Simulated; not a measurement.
# Charge transition levels of the Al on the Si site in SiC, term by term

All numbers below come from DFT PBE, scalar-relativistic, plane waves, PAW. Run with 420 eV cutoff, 2×2×2 k-mesh, Gaussian smearing of 0.01 eV, collinear spin in charge 0 alone.

Host crystal, relaxed:

```
Si C
1.0
     0.00000    2.18986    2.18986
     2.18986    0.00000    2.18986
     2.18986    2.18986    0.00000
Si C
1 1
Direct
  0.75000 0.75000 0.75000
  0.00000 0.00000 0.00000
```

The Al on the Si site was set at (0.750, 0.750, 0.750) of the host cell, in a supercell of 54 sites (567 Å³), relaxed at fixed cell in each charge q, from a start with the atoms near it displaced at random. The host's Kohn–Sham gap is 1.37 eV and its static dielectric constant 10.4 (mean). For each charge: the supercell's free energy over the neutral one with q electrons exchanged at the valence band top, F(q) − F(0) + qE_v; the image-charge term; and the term that aligns the potential far from the defect with the host's.

```
 q F(q) − F(0) + qE_v (eV) image charge (eV) alignment (eV)
 0                    0.000              0.000           0.000
-1                    0.020              0.242           0.013
```

Task: Add the terms and find the levels between neighbouring charges, ε(q/q′) = [A(q′) − A(q)]/(q − q′), with and without the two corrections.

Result: A(q): 0.000 eV for 0, 0.275 eV for -1.
```csv
level,corrected (eV over E_v),uncorrected (eV)
(0/-1),0.27,0.02
```

As a check, a point charge in a simple cubic cell of this volume has q²αe²/(2εL) = 0.238 q² eV (e² = 14.40 eV Å, α = 2.837, L = 8.28 Å); the shape of the real cell can change it somewhat. The term grows as q², so it pushes donor levels down and acceptor levels up. The program doubts the alignment for q = -1, so levels beside it are uncertain by about that term.

Task: Which of these charges is lowest with the Fermi level at the valence band top, at mid-gap and at the conduction band bottom?

Result: The line A(q) + qE_F that lies lowest gives the charge: 0 at E_F = 0.00 eV, -1 at E_F = 0.69 eV, -1 at E_F = 1.37 eV. In charge 0 the cell has partly filled levels, from a carrier spread over the host's bands, a defect level that the small cell broadens into a band, or a degenerate defect level, so the levels beside it are doubtful. Charges beyond those computed could lie lower near the band edges.

Task: The neutral defect forms at 1.68 eV with atoms taken from and returned to the elements. What are the formation energies at those three Fermi levels, and what share of sites would hold the defect at 1200 K with E_F at mid-gap, if the host still stood at that temperature?

Result: E_f = E_f(0) + A(q) + qE_F = 1.68, 1.27, 0.58 eV. In the dilute limit the share is exp(−E_f/k_BT) = exp(−1.268/0.1034) = 4.7×10⁻⁶, leaving out degeneracy and vibrational entropy. Both elements stand at their elemental potentials, a limit that the host or competing compounds often put out of reach. The small cell and the narrow Kohn–Sham gap leave errors of tenths of an eV or more, which change the share by orders of magnitude.

Cost: 3 runs of about 83 core-minutes in all, on Intel Xeon Processor @ 2.50GHz (Skylake/Cascade Lake) (shared hosts).